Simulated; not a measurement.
## Band structure of Hg

```
Hg
1.0
     1.73000    0.99882    2.23400
    -1.73000    0.99882    2.23400
     0.00000   -1.99763    2.23400
Hg
1
Direct
  0.00000 0.00000 0.00000
```

Conventional cell: a = 3.460 Å, b = 3.460 Å, c = 6.702 Å, α = 90.00°, β = 90.00°, γ = 120.00°. Hg (atom 1) is surrounded by 6 Hg at 3.00 Å.

The geometry is COD entry 1541226, unchecked; take it as a test cell.

No spin–orbit coupling, which matters for the heavy atoms here.

Theory: DFT, r2SCAN, all-electron LAPW, scalar-relativistic.

Settings: a Γ-centred 15×15×15 k mesh, Fermi–Dirac smearing of 0.03 eV, basis error target 0.25 meV/atom, no spin polarisation.

Points in fractions of the reciprocal vectors of this cell: Γ (0, 0, 0), T (0.5, 0.5, 0.5), H2 (0.7, 0.3, 0.5), H0 (0.5, -0.3, 0.3), L (0.5, 0, 0), S0 (0.4, -0.4, 0), S2 (0.6, 0, 0.4), F (0.5, 0, 0.5). The path joins them by straight lines in the order Γ–T–H2–H0–L–Γ–S0–S2–F; legs that retrace an earlier one aren't tabulated. Energies are in eV from the Fermi level.

**Question.** Metal or insulator at this level of theory?

**Answer.** No gap opens: metallic or semimetallic.

**Question.** Tabulate bands 20 to 25, counted from the lowest band of the run, along the path.

**Answer.** 
```
k (1/Å)  point  band 20  band 21  band 22  band 23  band 24  band 25
   0.00      Γ    -6.95    -6.79    -6.79    12.22    12.82    12.82
   0.28           -7.11    -6.90    -6.90    12.30    12.59    12.59
   0.56           -7.32    -7.15    -7.15    11.95    11.95    12.15
   0.84           -6.90    -6.90    -5.81     9.30    10.97    10.97
   1.13           -6.30    -6.30    -3.06     4.77     9.97     9.97
   1.41      T    -6.05    -6.05    -0.23     1.31     9.53     9.53
   1.55           -6.15    -6.06    -0.05     1.32     8.87     9.30
   1.70           -6.40    -6.09     0.47     1.34     7.47     8.53
   1.84           -6.73    -6.14     1.22     1.34     5.99     7.42
   1.99           -7.06    -6.21     1.21     2.06     4.83     6.31
   2.13     H2    -7.22    -6.27     0.74     2.66     4.36     5.57
   2.38           -6.92    -6.30     0.04     1.89     3.99     7.39
   2.64           -6.63    -6.40    -0.35     1.13     3.50    10.34
   2.89           -6.63    -6.40    -0.35     1.13     3.50    10.34
   3.14           -6.92    -6.30     0.04     1.89     3.99     7.39
   3.39     H0    -7.22    -6.27     0.74     2.66     4.36     5.57
   3.61           -7.04    -6.34    -0.45     2.04     5.03     6.24
   3.83           -6.91    -6.44    -1.47     0.62     6.69     8.05
   4.04           -6.86    -6.51    -2.06    -0.71     8.96    10.02
   4.26           -6.93    -6.47    -2.33    -1.68    11.42    11.71
   4.48      L    -6.86    -6.44    -2.41    -2.05    12.44    12.88
   4.71           -6.88    -6.51    -4.67     0.65    12.59    13.04
   4.94           -6.90    -6.68    -6.58     3.87    12.83    13.33
   5.17           -6.92    -6.88    -6.80     7.32    12.79    13.31
   5.40           -6.95    -6.82    -6.80    10.71    12.50    12.99
   5.63      Γ    -6.95    -6.79    -6.79    12.22    12.82    12.82
   5.92           -6.93    -6.84    -6.76    10.54    11.19    13.08
   6.21           -6.93    -6.92    -6.47     7.31     8.55    14.45
   6.50           -6.95    -6.88    -5.20     4.82     5.71    15.02
   6.79           -6.85    -6.72    -2.84     3.11     3.46    12.80
   7.08     S0    -6.57    -6.45    -0.40     1.02     3.43    11.02
   7.29           -6.77    -6.44    -0.90     1.25     3.99     9.97
   7.49           -6.92    -6.40    -1.15     1.13     5.53     7.99
   7.70           -6.92    -6.40    -1.15     1.13     5.53     7.99
   7.90           -6.77    -6.44    -0.90     1.25     3.99     9.97
   8.11     S2    -6.57    -6.45    -0.40     1.02     3.43    11.02
   8.18           -6.55    -6.30     0.04     0.62     3.68    10.72
   8.25           -6.53    -6.16     0.30     0.36     4.02    10.48
   8.33           -6.51    -6.05     0.05     0.57     4.39    10.30
   8.40           -6.50    -5.98    -0.10     0.69     4.69    10.20
   8.47      F    -6.50    -5.95    -0.16     0.73     4.81    10.16
```

Time and hardware: the run behind this took 62 s (wall time) on one thread (processor not recorded). The program was a development build.
